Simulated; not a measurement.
# Property card for NiPt$_{3}$

Level of theory: DFT PBE, scalar-relativistic, plane waves, PAW.

Settings: cutoff 420 eV, Γ-centred mesh 12×12×12 on the computed 4-atom cell, Gaussian smearing of 0.10 eV; collinear spin from starting moments 0.77 0.15 0.15 0.15 μB.

The structure is relaxed at this level of theory with its symmetry kept. Whether it is the stable form of this composition wasn't checked.

```cif
data_structure
_symmetry_space_group_name_H-M 'P 1'
_symmetry_Int_Tables_number 1
_cell_length_a 3.8774
_cell_length_b 3.8774
_cell_length_c 3.8774
_cell_angle_alpha 90.000
_cell_angle_beta 90.000
_cell_angle_gamma 90.000
_cell_volume 58.29
loop_
_atom_site_label
_atom_site_type_symbol
_atom_site_fract_x
_atom_site_fract_y
_atom_site_fract_z
_atom_site_occupancy
Ni1 Ni 0.00000 0.00000 0.00000 1
Pt1 Pt 0.00000 0.50000 0.50000 1
Pt2 Pt 0.50000 0.00000 0.50000 1
Pt3 Pt 0.50000 0.50000 0.00000 1
```

| Quantity | Value |
| --- | --- |
| Space group | Pm-3m (No. 221) |
| Volume per atom | 14.57 Å³ |
| Formation energy from the elements' standard states (uncorrected) | -0.063 eV/atom |
| Kohn–Sham band gap | none (metal) |
| Density of states at the Fermi level | 7.58 states/eV per cell |
| Löwdin character within 0.5 eV of the Fermi level | Pt 5d 59 %, Ni 3d 36 % |
| Bader charges (e) | Ni (1 in the cell) 0.46, Pt (3 in the cell) -0.15 |
| Total moment | 1.07 μB per cell |
| Site moments (μB; atoms counted from 1 over the whole cell) | Ni (atom 1) 0.70, Pt (atom 2) 0.14, Pt (atom 3) 0.14, Pt (atom 4) 0.14 |

Spin-orbit coupling is left out, which matters for the bands of heavy elements.

Only this magnetic start was tried.

Cost: 1 run of about 1.5 core-minutes, on Arm Neoverse V2 (shared hosts).